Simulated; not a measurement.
The system is SbPd.

```
Sb Pd
1.0
     4.07530    0.00000    0.00000
    -2.03765    3.52931    0.00000
     0.00000    0.00000    5.59100
Sb Pd
2 2
Cartesian
  2.0377 1.1764 4.1932
  0.0000 2.3529 1.3978
  0.0000 0.0000 2.7955
  0.0000 0.0000 0.0000
```

Base run:

- Program: an electronic-structure code
- Functional: PBEsol
- Potentials or basis: built-in PAW
- Cutoff: 420 eV
- Density cutoff: 1680 eV
- k mesh: 8 × 8 × 5
- Occupations: fermi-dirac, width 0.05 eV
- Spin: no spin polarisation
- Hubbard terms: Pd d U = 8 eV

Its results: band gap on the k mesh none (metal or under the smearing width); pressure 1.9 GPa.

**Question.** The run is repeated on the same cell with these changes: hubbard terms from Pd d U = 8 eV to Pd d U = 5 eV. What comes out?

**Answer.** Band gap on the k mesh none (metal or under the smearing width); pressure 1.1 GPa.

Caveats: U without spin polarisation on a metal has little footing; the PAW data sets come from PBE, with cores solved anew for the run's functional, which leaves a small shift of forces and pressure; the U is typed as a test and isn't derived for this compound.

Not every run made on this cell is shown here.

Time and hardware: of two timed runs behind this (PBEsol+U band structure; inputs of 4 atoms), the shorter needed 37 s of wall time and the longer 54 s, on one thread of Intel Xeon at 2.3 GHz. The hosts were shared, so the times are rough. The program was a development build.
